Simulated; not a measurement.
# Mg2Zn: what symmetry allows forces and stress to be

```
Mg Zn
1.0
     3.05399    0.00000    0.00000
    -1.52699    2.64483    0.00000
     0.00000    0.00000   15.00216
Mg Zn
4 2
Direct
  0.66667 0.33333 0.77578
  0.33333 0.66667 0.59138
  0.66667 0.33333 0.40862
  0.40423 0.80845 0.22422
  0.33333 0.66667 0.93124
  0.66667 0.33333 0.06876
```

Theory: DFT PBE, scalar-relativistic, plane waves, PAW.

Plane waves to 420 eV, a k mesh through Γ of 12×12×2 on the computed 6-atom cell and Gaussian smearing (0.10 eV); no spin polarisation.

This distorted cell has space group Cm, with 2 operations.

Question: Without a calculation: in which directions can each atom feel a force?

Answer: A force must be left unchanged by every operation that keeps its atom in place, so it lies in the space that those operations leave fixed. Atoms that the group maps onto each other feel forces of one size.
| atom | site symmetry | operations at the site | equivalent to atom | allowed force (Cartesian) |
| --- | --- | --- | --- | --- |
| Mg1 | m | 2 | 1 | in the plane normal to (1.00, 0.00, 0.00) |
| Mg2 | m | 2 | 2 | in the plane normal to (1.00, 0.00, 0.00) |
| Mg3 | m | 2 | 3 | in the plane normal to (1.00, 0.00, 0.00) |
| Mg4 | m | 2 | 4 | in the plane normal to (1.00, 0.00, 0.00) |
| Zn5 | m | 2 | 5 | in the plane normal to (1.00, 0.00, 0.00) |
| Zn6 | m | 2 | 6 | in the plane normal to (1.00, 0.00, 0.00) |

That leaves 12 independent force components of 18, tied by 2 conditions that the forces sum to zero, so 10 remain. A relaxation in this cell that keeps the symmetry moves the atoms in these directions alone.

Question: And the stress tensor?

Answer: It must be invariant under the point group, which leaves 4 independent components: xz, xy vanish.

Question: Do the computed values obey this?

Answer: Yes. Forces (eV/Å):
```
Mg1  0.000  0.004 -0.018
Mg2  0.000  0.006  0.054
Mg3  0.000  0.113 -0.007
Mg4  0.000 -0.364  0.087
Zn5  0.000  0.014 -0.023
Zn6  0.000  0.226 -0.094
```

Stress (GPa, compression positive, xx yy zz yz xz xy): 1.20 1.72 -1.97 -0.36 0.00 0.00. The program imposes the same operations on density, forces and stress, so this confirms the analysis and is no independent test of the calculation.

The PBE single point behind this (6 atoms in its input) took 19 s of wall time on one thread (processor not recorded). The program was a development build.
